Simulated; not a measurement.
Below is the output of a Python script on the program through its Python package that makes an equation of state with a fit of BP, space group P6_3mc. Write a script that gives it. Level of theory (first run): PBEsol, PAW, cutoff 500 eV, 12×12×4 k-points, fixed occupations.

```xyz
4
Lattice="3.1883 0.0000 0.0000 -1.5942 2.7612 0.0000 0.0000 0.0000 5.2901" Properties=species:S:1:pos:R:3 pbc="T T T"
B     1.5942    0.9204    2.6472
B     0.0000    1.8408    0.0022
P     1.5942    0.9204    4.6267
P     0.0000    1.8408    1.9816
```

Running `python eos_bp.py` prints:
```text
V =  10.4785 A^3/atom  F = -446.72557 eV/atom
V =  10.7695 A^3/atom  F = -446.75560 eV/atom
V =  11.0606 A^3/atom  F = -446.77486 eV/atom
V =  11.3517 A^3/atom  F = -446.78456 eV/atom
V =  11.6427 A^3/atom  F = -446.78582 eV/atom
V =  11.9338 A^3/atom  F = -446.77958 eV/atom
V =  12.2249 A^3/atom  F = -446.76671 eV/atom
V =  12.5159 A^3/atom  F = -446.74797 eV/atom
V =  12.8070 A^3/atom  F = -446.72403 eV/atom
Vinet fit: V0 = 11.5421 A^3/atom, B0 = 170.3 GPa, B1 = 3.80
largest residual 0.002 meV/atom
```

The script that was run (others could print the same):

`eos_bp.py`:
```python
# -*- coding: utf-8 -*-
import warnings

import dft as az
import numpy as np
from scipy.optimize import curve_fit

SMEARING = 'fixed'
CUTOFF_EV = 500
MESH = (12, 12, 4)

vectors0 = np.array([
    [3.18831564, 0.0, 0.0],
    [-1.59415782, 2.76116234, 0.0],
    [0.0, 0.0, 5.29007353],
])
sites = [
    ('B', (2 / 3, 1 / 3, 0.50040734)),
    ('B', (1 / 3, 2 / 3, 0.0004073)),
    ('P', (2 / 3, 1 / 3, 0.87459266)),
    ('P', (1 / 3, 2 / 3, 0.37459266)),
]


def build(cell):
    crystal = az.Crystal(lattice=az.Lattice.of(cell))
    for symbol, position in sites:
        crystal = crystal.atom(symbol, position)
    return crystal

def vinet(v, e0, v0, b0, b1):
    eta = (v / v0) ** (1 / 3)
    return e0 + 2 * b0 * v0 / (b1 - 1) ** 2 * (2 - (5 + 3 * b1 * (eta - 1) - 3 * eta) * np.exp(-1.5 * (b1 - 1) * (eta - 1)))

warnings.simplefilter('ignore', az.DeckWarning)

volumes, energies = [], []
for scale in np.linspace(0.9, 1.1, 9):
    cell = vectors0 * scale ** (1 / 3)
    model = (
        build(cell).calculation()
        .occupations(SMEARING)
        .functional(az.Functional.PBESOL)
        .basis(CUTOFF_EV)
        .kpoints(*MESH)
    )
    data = model.run(threads=1, pin='off').report
    volumes.append(abs(np.linalg.det(cell)) / len(sites))
    energies.append(data['free_energy_ev'] / len(sites))
    print(f'V = {volumes[-1]:8.4f} A^3/atom  F = {energies[-1]:.5f} eV/atom')

guess = (min(energies), volumes[int(np.argmin(energies))], 0.5, 4.5)
(e0, v0, b0, b1), _ = curve_fit(vinet, np.array(volumes), np.array(energies), p0=guess, maxfev=20000)
print(f'Vinet fit: V0 = {v0:.4f} A^3/atom, B0 = {160.21766 * b0:.1f} GPa, B1 = {b1:.2f}')
print('largest residual', round(1000 * float(np.abs(vinet(np.array(volumes), e0, v0, b0, b1) - energies).max()), 3), 'meV/atom')
```

A third-order Birch-Murnaghan fit through the 9 points has its minimum at 11.54 Å³ an atom, 0.9 % below the typed cell, with a bulk modulus of 170 GPa and dB/dP = 3.8. From that minimum the energy rises by 60.7 meV an atom on the compressed side and 62.2 meV on the expanded side.

Notes:
- Total energies depend on the potentials; only differences at equal settings carry meaning.
- Shape and fractional positions are held along the curve, so the bulk modulus is an upper value where they are free to relax.
- The structure comes from a database of computed cells and needn't be a stable or known phase.
- Timing: 19 s on 1 thread of Intel(R) Xeon(R) Processor @ 2.30GHz, with other jobs on the host, peak memory 0.56 GiB.
